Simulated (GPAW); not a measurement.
Input of a GPAW 26.7.0 run:

The input run.py:

```python
from ase.filters import FrechetCellFilter
from ase.io import write
from ase.optimize import BFGS
from ase.spacegroup import crystal
from gpaw import GPAW, PW, setup_paths

setup_paths.insert(0, '.')

# Ti 2b
# O 4g
atoms = crystal(['Ti', 'O'],
                basis=[[0.0, 0.0, 0.5],
                       [0.30432132, 0.30432132, 0.5]],
                spacegroup=136, setting=1,  # P4_2/mnm
                cellpar=[4.59983732, 4.59983732, 2.95921356, 90.0, 90.0, 90.0],
                primitive_cell=True)

calc = GPAW(mode=PW(800),
            xc='GGA_X_SOGGA+GGA_C_PBE_SOL',
            kpts={'size': (4, 4, 6), 'gamma': True},
            occupations={'name': 'fermi-dirac', 'width': 0.05},
            nbands=43,
            convergence={'density': 1e-06, 'energy': 1e-06, 'eigenstates': 1e-10},
            maxiter=150,
            txt='gpaw.txt')
atoms.calc = calc
opt = BFGS(FrechetCellFilter(atoms), trajectory='relax.traj', logfile='-')
done = opt.run(fmax=0.02, steps=60)
calc.write('gs.gpw')
write('result.traj', atoms)
print('Converged:', done)
print('Cell:', atoms.cell.cellpar().round(4))
print('Volume:', round(atoms.get_volume(), 4))
print(atoms.get_scaled_positions().round(5))
```

Potentials or basis: PAW data sets generated in the run's folder for this functional, pw.

Command:

```sh
$ gpaw-setup -f GGA_X_SOGGA+GGA_C_PBE_SOL O Ti
$ OMP_NUM_THREADS=1 python run.py
```

(1) Estimate the space group after relaxing (to 0.05 Å).

(2) Estimate the relaxed cell.

(3) What does it give for the band gap on the k mesh?

(4) What does it give for the relaxed volume?

Results:

(1) P4_2/mnm (No. 136).

(2) a = 4.592 Å, b = 4.592 Å, c = 2.947 Å, α = 90.00°, β = 90.00°, γ = 90.00°.

(3) 1.85 eV, direct.

(4) 10.36 Å³/atom.

Caveat: the k mesh is coarse; the real-space grid changes only in steps as the cell moves.

The SOGGA cell relaxation behind this (6 atoms in its input) took 5.9 min of wall time on one thread of Arm Neoverse V1. The host was shared with other jobs.
